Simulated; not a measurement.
**Point defect: Co on a Ca site in CaS**

Level of theory: DFT PBE, scalar-relativistic, plane waves, PAW. (420 eV cutoff, 2×2×2 k-mesh, shifted by half a step, Gaussian smearing of 0.01 eV, collinear spin)

Host crystal, relaxed:

```cif
data_structure
_symmetry_space_group_name_H-M 'P 1'
_symmetry_Int_Tables_number 1
_cell_length_a 4.0389
_cell_length_b 4.0389
_cell_length_c 4.0389
_cell_angle_alpha 60.000
_cell_angle_beta 60.000
_cell_angle_gamma 60.000
_cell_volume 46.59
loop_
_atom_site_label
_atom_site_type_symbol
_atom_site_fract_x
_atom_site_fract_y
_atom_site_fract_z
_atom_site_occupancy
Ca1 Ca 0.00000 0.00000 0.00000 1
S1 S 0.50000 0.50000 0.50000 1
```

Supercell of 32 atoms, rows in host cell vectors: 3 -1 -1; -1 3 -1; -1 -1 3. Atoms relax at the host's cell, keeping the symmetry that the supercell leaves at the site. The cell is small, so energies carry finite-size errors of tenths of an eV. The host's Kohn–Sham gap is 2.38 eV. Atoms are taken from and returned to the elements' standard states. Charged cells are corrected for image charges with the computed static dielectric tensor (mean 12.2) and aligned with the host's potential at far atoms (alignment terms reach 0.23 eV; the program doubts the alignment in some charges, where it is up to 0.23 eV). No band-filling term is added, and the Fermi level counts from the host's valence band top.

Defect: Co on a Ca site at (0.000, 0.000, 0.000) of the host cell.

Problem. What is the formation energy of the neutral defect?

Solution. 5.76 eV.

Problem. Does the neutral defect carry a moment, and how do its surroundings relax?

Solution. It changes the cell's moment by 3.00 μB. The nearest neighbours before are 6 S at 2.86 Å; after relaxation the atoms near the site are 6 S at 2.70 Å; the largest move is 0.15 Å.

Problem. Charges +1, 0, -1 were computed. Which is stable where in the gap?

Solution. Among the charges computed the stable one is +1 at the valence band top, changing to 0 at 0.26 eV, changing to -1 at 1.43 eV. In charge +1, 0 the cell has partly filled bands: a level of the defect may be part filled, the carrier may sit in the host's bands, or levels may cross between the k points, so transitions that involve it are doubtful. Levels between neighbouring charges: (+1/0) 0.26 eV, (0/-1) 1.43 eV.

Time and hardware: 7 of the runs behind this needed 1.7 to 73 s of wall time each (median 45 s), on 1 to 10 threads of various AMD EPYC, Arm Neoverse and Intel Xeon processors (where recorded). Among them: PBE single point, 1.7 s on 4 threads; PBE relaxation (3 runs), 57 to 73 s each on 4 threads. Launch command of the longest: `dft run input.yaml --threads 4 --pin off --max-ram 6144MiB --backend cpu --events-out ev --progress --plain --runs-dir out`. This isn't a like-for-like benchmark. Some machines were shared with other jobs. The program was a development build.
